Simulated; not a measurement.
**CaC2 under changes of volume**

One of the cells (15.974 Å³/atom); the others are scaled copies at fixed shape and fractional positions:

```
CELL_PARAMETERS angstrom
-1.93430 1.93430 3.20211
1.93430 -1.93430 3.20211
1.93430 1.93430 -3.20211
ATOMIC_POSITIONS crystal
Ca 0.00000 0.00000 0.00000
C 0.40211 0.40211 0.00000
C 0.59789 0.59789 0.00000
```

The cell comes from a database or a generator and needn't be the stable form of this composition.

```yaml
Program: an electronic-structure code
Functional: PBEsol
Potentials_or_basis: built-in PAW
Cutoff: "420 eV (not typed: the program's choice for these potentials)"
k_mesh: 10 × 10 × 10
Occupations: fermi-dirac, width 0.05 eV
Spin: no spin polarisation
```

| volume (Å³/atom) | energy over the lowest point (meV/atom) | pressure (GPa) | gap on the mesh (eV) | largest force (eV/Å) |
| --- | --- | --- | --- | --- |
| 15.016 | ? | ? | ? | ? |
| 15.335 | 3.19 | 2.7 | 1.13 | 1.828 |
| 15.655 | 0.00 | 0.6 | 1.17 | 1.188 |
| 15.974 | 0.84 | -1.4 | 1.22 | 0.587 |
| 16.294 | 5.37 | -3.1 | 1.26 | 0.021 |
| 16.613 | 13.22 | -4.7 | 1.29 | 0.511 |
| 16.933 | 24.10 | -6.2 | 1.32 | 1.011 |

Problem. What does the run at 15.016 Å³/atom give?

Solution. Energy over the lowest point 10.87 meV/atom; pressure 5.0 GPa; gap on the mesh 1.08 eV; largest force 2.509 eV/Å.

Worked out: A Birch-Murnaghan fit of order 3 (a polynomial in V^(-2/3)) to the other rows has its minimum at 15.74 Å³/atom with B0 = V·E''(V) = 97 GPa and B' = 3.8 at fixed shape and positions, which overstates the stiffness. It gives 10.84 meV/atom at 15.016 Å³/atom, against the run's 10.87, and -dE/dV = 5.0 GPa, against 5.0. A straight line through the other rows of the gap, of slope 1.95 eV per unit of ln V, extrapolates to 1.09 eV, against the run's 1.08.

Energies are extrapolated to zero smearing.

Caveats: the PAW data sets come from PBE, with cores solved anew for the run's functional, which leaves a small shift of forces and pressure; forces of over 1 eV/Å show positions far from the minimum, so gaps and moduli don't describe the material at rest (some runs).

A mesh can miss the band edges.

Timing: 7 timed runs behind this (PBEsol single point; inputs of 3 atoms) took 3 to 5.2 s of wall time each (median 3.7 s), on one thread of Intel Xeon at 2.3 GHz. Launch command: `dft run input.yaml --threads 1 --pin off --max-ram 3584MiB --backend cpu --events-out ev --progress --plain --runs-dir out`. The hosts were shared with other jobs. The program was a development build.
